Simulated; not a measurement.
All numbers below come from DFT r2SCAN, scalar-relativistic, plane waves, PAW. All cells share a 500 eV cutoff and Γ-centred k meshes spaced at most 0.3 Å⁻¹ (0.19 for metals, 2π included).

Temperature and zero-point effects are left out. Only the structures computed here compete, so a lower one can exist. The k mesh leaves about 4 meV/atom of noise in metals. No run is spin-polarised.

4 distinct structures were compared, and only named types are asked about.

(1) Which is lower for TiSi, the FeB (Ti on Fe sites) or the CuAu (L1_0) structure, and by how much?

## Answers

(1) The FeB (Ti on Fe sites) structure, by 275 meV/atom. It takes 14.7 Å³/atom against 14.3.

Cost: 9 of the runs behind this (r2SCAN cell relaxation) took 9 s to 5.9 min of wall time each (median 96 s), on 1 to 2 threads of various AMD EPYC, Arm Neoverse and Intel Xeon processors. Shared hosts; development build.
